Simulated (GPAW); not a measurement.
Here is a GPAW 26.7.0 calculation.

run.py

```python
import numpy as np
from ase import Atoms
from ase.dft.bandgap import bandgap
from ase.io import write
from ase.units import GPa
from gpaw import GPAW, PW, setup_paths
from gpaw.spinorbit import soc_eigenstates

setup_paths.insert(0, '.')

atoms = Atoms(['Ta', 'O', 'O', 'O'],
              cell=[[3.96034437, 0.0, 0.0],
                    [0.0, 3.96034437, 0.0],
                    [0.0, 0.0, 3.96034437]],
              scaled_positions=[[0.5, 0.5, 0.5],
                                [0.5, 0.0, 0.5],
                                [0.5, 0.5, 0.0],
                                [0.0, 0.5, 0.5]],
              pbc=True)

calc = GPAW(mode=PW(800),
            xc='PBEsol',
            kpts={'size': (7, 7, 7), 'gamma': True},
            occupations={'name': 'fermi-dirac', 'width': 0.05},
            nbands=29,
            convergence={'density': 1e-05, 'energy': 1e-05},
            maxiter=150,
            txt='gpaw.txt')
atoms.calc = calc
energy = atoms.get_potential_energy()
forces = atoms.get_forces()
stress = atoms.get_stress()
calc.write('gs.gpw')
write('result.traj', atoms)
print(f'Energy: {energy:.6f} eV')
print('Forces (eV/A):')
print(forces.round(4))
print('Stress (GPa):', (stress / GPa).round(3))
print('Fermi level:', round(calc.get_fermi_level(), 4), 'eV')
print(f'Gap: {bandgap(calc)[0]:.4f} eV, direct: {bandgap(calc, direct=True)[0]:.4f} eV')

path = atoms.cell.bandpath('GXMGRX,MR', npoints=60, eps=1e-4)
bs_calc = calc.fixed_density(kpts=path, symmetry='off', nbands=44,
                             convergence={'bands': 'CBM+6.0', 'eigenstates': 1e-6}, txt='bands.txt')
bs = bs_calc.band_structure()
bs.write('bs.json')
print(f'Gap on the path: {bandgap(bs_calc)[0]:.4f} eV')

soc = soc_eigenstates(bs_calc, theta=90, phi=45)
np.savetxt('soc_bands.dat', soc.eigenvalues(), fmt='%.4f')
mesh = soc_eigenstates('gs.gpw', theta=90, phi=45)
np.savetxt('soc_mesh.dat', mesh.eigenvalues(), fmt='%.4f')
print('Fermi level with spin-orbit coupling:', round(mesh.fermi_level, 4), 'eV')
```

Potentials or basis: PAW data sets generated in the run's folder for this functional, pw.

Run with:

```sh
$ gpaw-setup -f PBEsol O Ta
$ OMP_NUM_THREADS=1 python run.py
```

(1) Estimate the pressure.

(2) What does it give for the band gap along the path?

Results:

(1) -5.0 GPa.

(2) none (metal or under the smearing width).

Caveat: spin-orbit coupling was added after a scalar SCF, so levels and gaps hold it while energy, forces, pressure and moments don't; this program's spin-orbit splittings come out too wide for heavy elements.

Time and hardware: the PBEsol band structure behind this (4 atoms in its input) took 59 s of wall time on one thread of Intel Xeon 6975P-C (Granite Rapids). The host was shared with other jobs.
